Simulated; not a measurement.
Input and command of a calculation (plane waves; scalar-relativistic PAW potentials unless the input names others):

```yaml
crystal:
  lattice:
    - [5.2938031672, -5.0692316819, -5.100963652]
    - [-5.2938031672, -5.0692316819, 5.100963652]
    - [-5.2938031672, 5.0692316819, -5.100963652]
  atoms:
    - { symbol: Hf, position: [0.7493385867, 0.3600070743, 0.3810598619] }
    - { symbol: Hf, position: [0.2449132031, 0.3420750055, 0.8599903446] }
    - { symbol: Hf, position: [0.2609249527, 0.8343253698, 0.3530163172] }
    - { symbol: Hf, position: [0.7400372603, 0.855480172, 0.8598512016] }
    - { symbol: Hf, position: [0.4810667658, 0.1213851347, 0.8842466375] }
    - { symbol: Hf, position: [0.9889171431, 0.1286312898, 0.3906278458] }
    - { symbol: Hf, position: [0.9921011056, 0.6404873789, 0.8923603408] }
    - { symbol: Hf, position: [0.4874770806, 0.6298351316, 0.3910992895] }
    - { symbol: Hf, position: [0.505416137, 0.8415306292, 0.1256175207] }
    - { symbol: Hf, position: [0.0042172737, 0.8626075107, 0.6010300466] }
    - { symbol: Hf, position: [0.047975466, 0.3816880895, 0.1160517937] }
    - { symbol: Hf, position: [0.5097861092, 0.3688427123, 0.619650701] }
    - { symbol: Hf, position: [0.2599555665, 0.6505737133, 0.6498740559] }
    - { symbol: Hf, position: [0.7687563002, 0.6495772716, 0.141953388] }
    - { symbol: Hf, position: [0.7654061783, 0.1547519663, 0.6524836957] }
    - { symbol: Hf, position: [0.2677297823, 0.1266796188, 0.1548654419] }
    - { symbol: F, position: [0.794988673, 0.2897414068, 0.1312171655] }
    - { symbol: O, position: [0.2681081795, 0.2779722161, 0.6232463657] }
    - { symbol: O, position: [0.2687697339, 0.8486479967, 0.1058224908] }
    - { symbol: O, position: [0.772249066, 0.782620457, 0.6235014477] }
    - { symbol: O, position: [0.5244074216, 0.3980195808, 0.983064296] }
    - { symbol: O, position: [0.0199138006, 0.3924914517, 0.4971218067] }
    - { symbol: O, position: [0.0073967352, 0.8996495318, 0.9795544128] }
    - { symbol: O, position: [0.5345283208, 0.9008072059, 0.5072998997] }
    - { symbol: O, position: [0.5155993953, 0.9046616346, 0.8944807731] }
    - { symbol: O, position: [0.0169877671, 0.8994162913, 0.3810041513] }
    - { symbol: O, position: [0.0323730605, 0.4080999062, 0.8827216136] }
    - { symbol: O, position: [0.5220399617, 0.4053148501, 0.4004720762] }
    - { symbol: O, position: [0.2720600409, 0.8835123131, 0.6151493484] }
    - { symbol: O, position: [0.7665222346, 0.8823241375, 0.1161669161] }
    - { symbol: O, position: [0.7717350455, 0.3873101165, 0.6269404812] }
    - { symbol: O, position: [0.2755652671, 0.3645817433, 0.1161499745] }
    - { symbol: O, position: [0.2286380442, 0.0845544528, 0.8576560033] }
    - { symbol: O, position: [0.7243872253, 0.0941935771, 0.36751626] }
    - { symbol: O, position: [0.7366395976, 0.5999346469, 0.8719800947] }
    - { symbol: O, position: [0.2269192769, 0.5865612917, 0.3884976278] }
    - { symbol: O, position: [0.508424204, 0.1595708293, 0.1433612253] }
    - { symbol: O, position: [0.9799397938, 0.1104056883, 0.6353700698] }
    - { symbol: O, position: [0.9935438637, 0.6106524232, 0.1313549019] }
    - { symbol: O, position: [0.4847646164, 0.617832248, 0.6462014307] }
    - { symbol: O, position: [0.3416472444, 0.5983674203, 0.8813933526] }
    - { symbol: O, position: [0.8446891332, 0.5925851242, 0.3655527223] }
    - { symbol: O, position: [0.8450967836, 0.1110854301, 0.8821923377] }
    - { symbol: O, position: [0.3572341326, 0.1028027163, 0.3923545186] }
    - { symbol: O, position: [0.075659524, 0.7069460516, 0.7245834895] }
    - { symbol: O, position: [0.6139569882, 0.7153521884, 0.2532927927] }
    - { symbol: O, position: [0.5990311791, 0.2223850922, 0.7508541728] }
    - { symbol: O, position: [0.0981647787, 0.2131219119, 0.2461472983] }
  host:
    lattice:
      - [5.2938031672, 0.0, 0.0]
      - [0.0, 5.0692316819, 0.0]
      - [0.0, 0.0, 5.100963652]
    atoms:
      - { symbol: Hf, position: [0.0326151828, 0.2662882298, 0.2399855788] }
      - { symbol: Hf, position: [0.4673848172, 0.2662882298, 0.7399855788] }
      - { symbol: Hf, position: [0.5326151828, 0.7337117702, 0.2399855788] }
      - { symbol: Hf, position: [0.9673848172, 0.7337117702, 0.7399855788] }
      - { symbol: O, position: [0.3653937024, 0.0675957338, 0.3831526608] }
      - { symbol: O, position: [0.1346062976, 0.0675957338, 0.8831526608] }
      - { symbol: O, position: [0.7291834423, 0.4628124081, 0.4898617604] }
      - { symbol: O, position: [0.7708165577, 0.4628124081, 0.9898617604] }
      - { symbol: O, position: [0.2708165577, 0.5371875919, 0.9898617604] }
      - { symbol: O, position: [0.2291834423, 0.5371875919, 0.4898617604] }
      - { symbol: O, position: [0.8653937024, 0.9324042662, 0.3831526608] }
      - { symbol: O, position: [0.6346062976, 0.9324042662, 0.8831526608] }
total_charge: -1
basis:
  ecutwfc: 420
  xc_grid: 2
kpoints:
  mp_grid: { grid: [2, 2, 2], shift: [0.5, 0.5, 0.5] }
hamiltonian:
  xc: pbe
  dispersion: d4
scf:
  occupations: { method: gaussian, width: 0.01 }
  algorithm: density_mixing
output:
  forces: true
  eigenvalues: true
```

```bash
dft run input.yaml --threads 4 --pin off --max-ram 10240MiB --backend cpu --events-out ev --progress --plain --runs-dir out
```

Abridged log:
```
Basis set: ecut = 420 eV, 10661 PW (Γ), exchange–correlation on 120×120×120 points (8 copies of the dense FFT grid, shifted against one another)
Bands: 366, of which v1, the nominal top of the filled ones, is band 305 counted from 1 (304 counted from 0)
Symmetry: 1 space group operations
k-points: 4 of 8 (time reversal used)
SCF iter   1: F=—  HF=-270015.774744 eV  |F-HF|=—  |Δ(HF+E_count)|=         —  Δρ=1.16e-2  dr2=1.57e0  ethr=1.77e-3  ⟨swp⟩=5.5  Hψ=4331  notcnv=0  defer=131
SCF iter   2: F=—  HF=-270015.441422 eV  |F-HF|=—  |Δ(HF+E_count)|=   3.33e-1  Δρ=5.89e-3  dr2=4.29e-1  ethr=2.58e-4  ⟨swp⟩=3.0  Hψ=2756  notcnv=0  defer=215
SCF iter   3: F=—  HF=-270015.336421 eV  |F-HF|=—  |Δ(HF+E_count)|=   1.05e-1  Δρ=2.90e-3  dr2=6.25e-2  ethr=7.03e-5  ⟨swp⟩=5.0  Hψ=2488  notcnv=0  defer=163
automatic band count: iteration 3 solves 353 bands in place of 366: the levels show a gap, and the empty bands left out lie too high to hold charge; the band table lists the bands solved (type scf.n_extra_bands for more)
SCF iter   4: F=—  HF=-270015.308361 eV  |F-HF|=—  |Δ(HF+E_count)|=   2.81e-2  Δρ=1.22e-3  dr2=8.25e-3  ethr=1.02e-5  ⟨swp⟩=2.5  Hψ=2874  notcnv=0  defer=169
SCF iter   5: F=—  HF=-270015.308307 eV  |F-HF|=—  |Δ(HF+E_count)|=   5.40e-5  Δρ=7.47e-4  dr2=2.33e-3  ethr=1.35e-6  ⟨swp⟩=2.0  Hψ=2230  notcnv=0  defer=169
SCF iter   6: F=—  HF=-270015.307495 eV  |F-HF|=—  |Δ(HF+E_count)|=   8.12e-4  Δρ=1.31e-4  dr2=1.55e-4  ethr=3.82e-7  ⟨swp⟩=2.0  Hψ=2207  notcnv=0  defer=169
SCF iter   7: F=—  HF=-270015.307557 eV  |F-HF|=—  |Δ(HF+E_count)|=   6.21e-5  Δρ=6.68e-5  dr2=2.50e-5  ethr=2.54e-8  ⟨swp⟩=2.0  Hψ=2463  notcnv=0  defer=169
SCF iter   8: F=—  HF=-270015.306433 eV  |F-HF|=—  |Δ(HF+E_count)|=   1.12e-3  Δρ=4.84e-5  dr2=9.12e-6  ethr=4.09e-9  ⟨swp⟩=2.0  Hψ=2463  notcnv=0  defer=169
SCF iter   9: F=—  HF=-270015.306431 eV  |F-HF|=—  |Δ(HF+E_count)|=   2.19e-6  Δρ=1.15e-5  dr2=8.38e-7  ethr=1.49e-9  ⟨swp⟩=2.0  Hψ=2415  notcnv=0  defer=169
SCF iter  10: F=—  HF=-270015.306431 eV  |F-HF|=—  |Δ(HF+E_count)|=   4.88e-8  Δρ=4.73e-6  dr2=1.20e-7  ethr=1.37e-10  ⟨swp⟩=2.0  Hψ=2459  notcnv=0  defer=169
SCF iter  11: F=-270015.306431 eV  HF=-270015.306431 eV  |F-HF|=1.48e-8  |Δ(HF+E_count)|=   4.66e-9  Δρ=2.44e-6  dr2=3.24e-8  ethr=1.64e-11  ⟨swp⟩=11.0  Hψ=6284  notcnv=0
SCF 1 converged in 11 iterations: F = -270015.306431 eV  dr2 = 3.24e-8
SCF converged after 11 iterations
Free energy (F): -270015.306431 eV
Harris-Foulkes:  -270015.306431 eV  (|F-HF|=1.48e-8)
Internal energy: -270015.306431 eV  (E = F + TS)
E sigma→0 (E₀):  -270015.306431 eV
Fermi energy:    18.241625 eV
  E_disp       = -9.049253  (pairwise vdW)
--- Forces (eV/Å), atoms counted from 1 ---
  atom   1  Hf    -0.00955821     0.00066877    -0.00794306
  atom   2  Hf     0.00260210    -0.01173150     0.00468366
  atom   3  Hf    -0.01350127    -0.01778933    -0.00898436
  atom   4  Hf     0.00319719    -0.02124590    -0.02433246
  atom   5  Hf    -0.00804772     0.00312104     0.01671546
  atom   6  Hf    -0.00424829    -0.01870005    -0.00518788
  atom   7  Hf    -0.00682305    -0.02067941    -0.00304354
  atom   8  Hf     0.00588769    -0.01080382    -0.01228503
  atom   9  Hf     0.01459216     0.01207339    -0.00159620
  atom  10  Hf     0.00022484     0.01529133    -0.00668512
  atom  11  Hf     0.00149909     0.00715427     0.00253666
  atom  12  Hf     0.01541563     0.02299266    -0.00232556
  atom  13  Hf     0.01297286     0.02133472     0.00363002
  atom  14  Hf    -0.00673618     0.02093014     0.00192224
  atom  15  Hf    -0.01378535     0.01981798    -0.01995399
  atom  16  Hf    -0.00308143     0.02418334    -0.00965011
  atom  17  F      0.01653995    -0.02272044    -0.01031301
  atom  18  O     -0.00110219    -0.01049593    -0.00447464
  atom  19  O      0.02885396     0.00699036    -0.02182687
  atom  20  O      0.00371172    -0.00771684    -0.00031232
  atom  21  O     -0.00539231    -0.00913584    -0.00042090
  atom  22  O     -0.00225402    -0.00701669     0.00263011
  atom  23  O      0.00250064     0.00480354     0.00838570
  atom  24  O      0.00236911    -0.01569293     0.01532592
  atom  25  O     -0.00866249     0.00071055     0.01469304
  atom  26  O     -0.01915809     0.01350988     0.00380774
  atom  27  O     -0.00388593     0.00460298    -0.00607974
  atom  28  O     -0.01794498     0.00472251    -0.00216209
  atom  29  O      0.00223848     0.00350887    -0.00472785
  atom  30  O      0.00905634     0.00367515     0.00314618
  atom  31  O      0.01410948     0.00330391     0.00816508
  atom  32  O     -0.00049325    -0.00228132     0.01377472
  atom  33  O      0.01822549    -0.01836892     0.00851035
  atom  34  O      0.01173604    -0.00865308     0.00408790
  atom  35  O      0.01091662    -0.00588077     0.00028334
  atom  36  O      0.00756312    -0.01082060     0.00252627
  atom  37  O     -0.01670356    -0.01742770     0.01011482
  atom  38  O     -0.00198545    -0.00066272    -0.00092736
  atom  39  O     -0.00780316    -0.00648056     0.00038133
  atom  40  O     -0.01686953    -0.00829744    -0.00248158
  atom  41  O     -0.00392939     0.00625912    -0.00433315
  atom  42  O     -0.00273671     0.01090749    -0.00049055
  atom  43  O      0.01145719     0.00945795     0.01257343
  atom  44  O     -0.00333394    -0.00566339     0.01286512
  atom  45  O     -0.00525364     0.00941085    -0.00403999
  atom  46  O     -0.00326343     0.00558008     0.01882227
  atom  47  O     -0.00139343     0.00997650     0.00124289
  atom  48  O     -0.00776538     0.01329167    -0.00618140
```

Apart from outputs, empty bands and the relaxation, which only the reference makes, the input differs from a reference run on usual settings in hamiltonian.dispersion: not typed → "d4"; scf.algorithm: not typed → "density_mixing". The reference, at the same geometry, ended its own course with largest force 0.026 eV/Å, gap on the mesh 1.12 eV. This run converged in 11 SCF iterations with an energy at zero smearing 189 meV/atom below the reference's (the Hamiltonian itself differs), largest force 0.037 eV/Å, gap on the mesh 1.12 eV.

The run took 47 s on 4 threads of AMD EPYC 7R43 64-Core Processor (Zen 3) (shared host), peak memory 3.7 GiB.